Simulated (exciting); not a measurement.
# SmS (Fm-3m) in exciting: band structure with PBE

Aim: the band structure of SmS with PBE.

All numbers are computed with exciting sodium; they aren't measurements. Logs are shortened: lines on timing, memory, paths and dates and some standing lists are left out, and cuts for length are marked.

## (1) The crystal as given

Symmetry: Fm-3m, No. 225, cubic system. The conventional cell has a = 5.880 Å, b = 5.880 Å, c = 5.880 Å, α = 90.00°, β = 90.00°, γ = 90.00°. Sm (site symmetry m-3m) has 6 S at 2.94 Å as nearest neighbours. S (site symmetry m-3m) has 6 Sm at 2.94 Å as nearest neighbours.

## (2) Band structure, PBE, collinear spin, ferromagnetic start

input.xml reads:

```xml
<input>
  <title>SmS</title>
  <structure speciespath="./" tshift="false">
    <crystal scale="1">
      <basevect>0.000000000000 5.555794806400 5.555794806400</basevect>
      <basevect>5.555794806400 0.000000000000 5.555794806400</basevect>
      <basevect>5.555794806400 5.555794806400 0.000000000000</basevect>
    </crystal>
    <species speciesfile="Sm.xml" rmt="2.3">
      <atom coord="0.500000000000 0.500000000000 0.500000000000" bfcmt="0 0 -8"/>
    </species>
    <species speciesfile="S.xml" rmt="1.9">
      <atom coord="0.000000000000 0.000000000000 0.000000000000" bfcmt="0 0 0"/>
    </species>
  </structure>
  <groundstate do="fromscratch" ngridk="8 8 8" rgkmax="7.8" gmaxvr="14" lmaxapw="10" lmaxmat="10" lmaxvr="8" xctype="GGA_PBE" stype="Fermi Dirac" swidth="0.00183747" nempty="26" ValenceRelativity="iora*" epsengy="1e-05" epspot="1e-05" maxscl="90" outputlevel="normal">
    <spin reducebf="0.5"/>
  </groundstate>
  <properties>
    <bandstructure>
      <plot1d>
        <path steps="80">
          <point coord="0 0 0" label="G"/>
          <point coord="0.5 0 0.5" label="X"/>
          <point coord="0.5 0.25 0.75" label="W"/>
          <point coord="0.375 0.375 0.75" label="K"/>
          <point coord="0 0 0" label="G"/>
          <point coord="0.5 0.5 0.5" label="L"/>
          <point coord="0.625 0.25 0.625" label="U"/>
          <point coord="0.5 0.25 0.75" label="W"/>
          <point coord="0.5 0.5 0.5" label="L"/>
          <point coord="0.375 0.375 0.75" label="K" breakafter="true"/>
          <point coord="0.625 0.25 0.625" label="U"/>
          <point coord="0.5 0 0.5" label="X"/>
        </path>
      </plot1d>
    </bandstructure>
  </properties>
</input>
```

Potentials or basis: all-electron LAPW+lo, shipped species files, valence relativity iora*.

Started as:

```
$ OMP_NUM_THREADS=1 exciting_smp
```

INFO.OUT:

```text
================================================================================
EXCITING SODIUM started
[... 10 lines left out ...]

 Lattice vectors (cartesian) :
      0.0000000000      5.5557948064      5.5557948064
      5.5557948064      0.0000000000      5.5557948064
      5.5557948064      5.5557948064      0.0000000000

 Reciprocal lattice vectors (cartesian) :
     -0.5654623259      0.5654623259      0.5654623259
      0.5654623259     -0.5654623259      0.5654623259
      0.5654623259      0.5654623259     -0.5654623259

 Unit cell volume                           :     342.9798357407
 Brillouin zone volume                      :       0.7232209815

 Species :    1 (Sm)
     parameters loaded from                 :    Sm.xml
     name                                   :    samarium
     nuclear charge                         :     -62.00000000
     electronic charge                      :      62.00000000
     atomic mass                            :  274089.51260000
     muffin-tin radius                      :       2.30000000
     # of radial points in muffin-tin       :     450

     atomic positions (lattice) :
       1 :   0.50000000  0.50000000  0.50000000

     magnetic fields (cartesian) :
       1 :   0.00000000  0.00000000 -8.00000000

 Species :    2 (S)
     parameters loaded from                 :    S.xml
     name                                   :    sulphur
     nuclear charge                         :     -16.00000000
     electronic charge                      :      16.00000000
     atomic mass                            :   58452.74216000
     muffin-tin radius                      :       1.90000000
     # of radial points in muffin-tin       :     300

     atomic positions (lattice) :
       1 :   0.00000000  0.00000000  0.00000000

     magnetic fields (cartesian) :
       1 :   0.00000000  0.00000000  0.00000000

 Total number of atoms per unit cell        :       2

 Spin treatment                             :    spin-polarised
 Global magnetic field (cartesian) :        0.00000000   0.00000000   0.00000000
 collinear magnetisation in z-direction

 Number of Bravais lattice symmetries       :      48
 Number of crystal symmetries               :      48

 k-point grid                               :       8    8    8
 Total number of k-points                   :      29
 k-point set is reduced with crystal symmetries

 R^MT_min * |G+k|_max (rgkmax)              :       7.80000000
 Species with R^MT_min                      :       2 (S)
 Maximum |G+k| for APW functions            :       4.10526316
 Maximum |G| for potential and density      :      14.00000000

 G-vector grid sizes                        :      36    36    36
 Total number of G-vectors                  :   16049

 Maximum angular momentum used for
     APW functions                          :      10
     computing H and O matrix elements      :      10
     potential and density                  :       8
     inner part of muffin-tin               :       2

 Total nuclear charge                       :     -78.00000000
 Total electronic charge                    :      78.00000000
 Total core charge                          :      56.00000000
 Total valence charge                       :      22.00000000

 Number of empty states                     :      26
 Total number of valence states             :      76

 Maximum Hamiltonian size                   :     439
 Maximum number of plane-waves              :     415
 Total number of local-orbitals             :      24

 Exchange-correlation type                  :      20
     Perdew-Burke-Ernzerhof, Phys. Rev. Lett. 77, 3865 (1996)
     Generalised gradient approximation (GGA)

 Smearing scheme                            :    Fermi-Dirac
 Smearing width                             :       0.00183747

 Using multisecant Broyden potential mixing
[... 16 lines left out ...]
+ SCF iteration number :    1                                                  +
++++++++++++++++++++++++++++++++++++++++++++++++++++++++++++++++++++++++++++++++
 Total energy                               :    -10717.00083657
 _______________________________________________________________
 Fermi energy                               :         0.38641260
 Kinetic energy                             :     11789.22181634
 Coulomb energy                             :    -22247.09289263
 Exchange energy                            :      -255.02010900
 Correlation energy                         :        -4.10965128
 No external B-field energy in total energy

 DOS at Fermi energy (states/Ha/cell)       :       360.77187997

 Electron charges :
     core                                   :        56.00000000
     core leakage                           :         0.00112064
     valence                                :        22.00000000
     interstitial                           :         7.04030278
     charge in muffin-tin spheres :
                  atom     1    Sm          :        56.89990128
                  atom     2     S          :        14.05979594
     total charge in muffin-tins            :        70.95969722
     total charge                           :        78.00000000

 Moments :
     interstitial                           :         0.40173912
     moment in muffin-tin spheres :
                  atom     1    Sm          :         3.04046790
                  atom     2     S          :         0.00430852
     total moment in muffin-tins            :         3.04477642
     total moment                           :         3.44651554
[... 311 lines left out ...]
 Electron charges :
     core                                   :        56.00000000
     core leakage                           :         0.00109359
     valence                                :        22.00000000
     interstitial                           :         5.42105347
     charge in muffin-tin spheres :
                  atom     1    Sm          :        58.99898168
                  atom     2     S          :        13.57996485
     total charge in muffin-tins            :        72.57894653
     total charge                           :        78.00000000

 Moments :
     interstitial                           :         0.41789477
     moment in muffin-tin spheres :
                  atom     1    Sm          :         5.61651623
                  atom     2     S          :        -0.06941727
     total moment in muffin-tins            :         5.54709896
     total moment                           :         5.96499373

 RMS change in effective potential (target) :  0.838942E-04  ( 0.100000E-04)
 Absolute change in total energy   (target) :  0.409027E-01  ( 0.100000E-04)
 Charge distance                   (target) :  0.620111E-04  ( 0.100000E-04)

++++++++++++++++++++++++++++++++++++++++++++++++++++++++++++++++++++++++++++++++
[... 25 further cycles ...]
+ SCF iteration number :   36                                                  +
++++++++++++++++++++++++++++++++++++++++++++++++++++++++++++++++++++++++++++++++
 Total energy                               :    -10834.12581510
 _______________________________________________________________
 Fermi energy                               :         0.30194992
 Kinetic energy                             :     11715.33194425
 Coulomb energy                             :    -22287.05544170
 Exchange energy                            :      -258.27558742
 Correlation energy                         :        -4.12673023
 No external B-field energy in total energy

 DOS at Fermi energy (states/Ha/cell)       :       258.80571951

 Electron charges :
     core                                   :        56.00000000
     core leakage                           :         0.00109356
     valence                                :        22.00000000
     interstitial                           :         5.42106086
     charge in muffin-tin spheres :
                  atom     1    Sm          :        58.99920712
                  atom     2     S          :        13.57973202
     total charge in muffin-tins            :        72.57893914
     total charge                           :        78.00000000

 Moments :
     interstitial                           :         0.41804605
     moment in muffin-tin spheres :
                  atom     1    Sm          :         5.61670427
                  atom     2     S          :        -0.06954702
     total moment in muffin-tins            :         5.54715725
     total moment                           :         5.96520330
[... 315 lines left out ...]
 Electron charges :
     core                                   :        56.00000000
     core leakage                           :         0.00109356
     valence                                :        22.00000000
     interstitial                           :         5.42106020
     charge in muffin-tin spheres :
                  atom     1    Sm          :        58.99920785
                  atom     2     S          :        13.57973195
     total charge in muffin-tins            :        72.57893980
     total charge                           :        78.00000000

 Moments :
     interstitial                           :         0.41804605
     moment in muffin-tin spheres :
                  atom     1    Sm          :         5.61670512
                  atom     2     S          :        -0.06954702
     total moment in muffin-tins            :         5.54715810
     total moment                           :         5.96520416

 RMS change in effective potential (target) :  0.222632E-07  ( 0.100000E-04)
 Absolute change in total energy   (target) :  0.313590E-05  ( 0.100000E-04)
 Charge distance                   (target) :  0.171774E-08  ( 0.100000E-04)

++++++++++++++++++++++++++++++++++++++++++++++++++++++++++++++++++++++++++++++++
| Convergency criteria checked for the last 2 iterations                       +
| Convergence targets achieved. Performing final SCF iteration                 +
++++++++++++++++++++++++++++++++++++++++++++++++++++++++++++++++++++++++++++++++
 Total energy                               :    -10834.12585803
 _______________________________________________________________
 Fermi energy                               :         0.30194992
 Kinetic energy                             :     11715.33191665
 Coulomb energy                             :    -22287.05545576
 Exchange energy                            :      -258.27558868
 Correlation energy                         :        -4.12673024
 No external B-field energy in total energy

 DOS at Fermi energy (states/Ha/cell)       :       258.80564698

 Electron charges :
     core                                   :        56.00000000
     core leakage                           :         0.00109356
     valence                                :        22.00000000
     interstitial                           :         5.42106014
     charge in muffin-tin spheres :
                  atom     1    Sm          :        58.99920792
                  atom     2     S          :        13.57973194
     total charge in muffin-tins            :        72.57893986
     total charge                           :        78.00000000

 Moments :
     interstitial                           :         0.41804606
     moment in muffin-tin spheres :
                  atom     1    Sm          :         5.61670520
                  atom     2     S          :        -0.06954701
     total moment in muffin-tins            :         5.54715818
     total moment                           :         5.96520424

++++++++++++++++++++++++++++++++++++++++++++++++++++++++++++++++++++++++++++++++
[... 7 lines left out ...]

--------------------------------------------------------------------------------
- CAUTION! Warnings have been written in file WARNING.OUT !                    -
--------------------------------------------------------------------------------
================================================================================
| EXCITING SODIUM stopped                                                      =
================================================================================
```

It took 7.3 min on 1 thread of Arm Neoverse V2, shared host; peak memory 0.18 GiB.

What came out:

```
Free energy                                       : -294811.6580 eV
Band gap on the k mesh                            : none (metal or under the smearing width)
Net moment                                        : 5.97 μB per cell
Site moments                                      : Sm +5.62; S -0.07 μB
All electrons inside the program's atomic spheres : Sm 59.00; S 13.58 (radii Sm 2.3, S 1.9 bohr)
```

Levels at the corners of the path, in eV from the Fermi level:
Spin up:
```tsv
point	band 11	band 12	band 13	band 14	band 15	band 16	band 17	band 18
Γ	-0.28	-0.16	0.30	0.30	0.30	1.00	1.00	1.00
X	-0.29	-0.29	-0.15	0.03	0.08	0.08	3.10	3.69
W	-0.27	-0.19	-0.18	-0.10	0.02	1.95	1.95	3.86
K	-0.29	-0.20	-0.18	-0.07	0.02	0.82	3.76	4.17
Γ	-0.28	-0.16	0.30	0.30	0.30	1.00	1.00	1.00
L	-0.27	-0.25	-0.12	-0.12	0.01	3.21	3.33	3.73
U	-0.29	-0.20	-0.18	-0.07	0.02	0.82	3.76	4.17
W	-0.27	-0.19	-0.18	-0.10	0.02	1.95	1.95	3.86
L	-0.27	-0.25	-0.12	-0.12	0.01	3.21	3.33	3.73
K	-0.29	-0.20	-0.18	-0.07	0.02	0.82	3.76	4.17
U	-0.29	-0.20	-0.18	-0.07	0.02	0.82	3.76	4.17
X	-0.29	-0.29	-0.15	0.03	0.08	0.08	3.10	3.69
```
Spin down:
| point | band 5 | band 6 | band 7 | band 8 | band 9 | band 10 | band 11 | band 12 |
| --- | --- | --- | --- | --- | --- | --- | --- | --- |
| Γ | -13.51 | -2.61 | -2.61 | -2.61 | 1.77 | 1.77 | 1.77 | 1.82 |
| X | -13.19 | -3.63 | -2.91 | -2.91 | -0.28 | 3.45 | 3.50 | 3.66 |
| W | -12.88 | -4.00 | -3.47 | -3.47 | 2.11 | 2.11 | 3.45 | 3.59 |
| K | -12.90 | -3.93 | -3.58 | -3.37 | 1.05 | 3.24 | 3.47 | 3.55 |
| Γ | -13.51 | -2.61 | -2.61 | -2.61 | 1.77 | 1.77 | 1.77 | 1.82 |
| L | -12.39 | -5.17 | -3.83 | -3.83 | 2.64 | 3.45 | 3.45 | 3.52 |
| U | -12.90 | -3.93 | -3.58 | -3.37 | 1.05 | 3.24 | 3.47 | 3.55 |
| W | -12.88 | -4.00 | -3.47 | -3.47 | 2.11 | 2.11 | 3.45 | 3.59 |
| L | -12.39 | -5.17 | -3.83 | -3.83 | 2.64 | 3.45 | 3.45 | 3.52 |
| K | -12.90 | -3.93 | -3.58 | -3.37 | 1.05 | 3.24 | 3.47 | 3.55 |
| U | -12.90 | -3.93 | -3.58 | -3.37 | 1.05 | 3.24 | 3.47 | 3.55 |
| X | -13.19 | -3.63 | -2.91 | -2.91 | -0.28 | 3.45 | 3.50 | 3.66 |

Caveat: the magnetic or orbital state may not be the lowest; the log's total energy holds no entropy term; the free energy is that total less TS from the occupations; spin-orbit coupling is left out, which moves the levels of the heavy elements; without U or exact exchange the f levels are misplaced, which can close gaps and shift moments and volumes. With open d or f shells a metallic result of PBE can be an artefact of self-interaction; +U or a hybrid may open a gap.
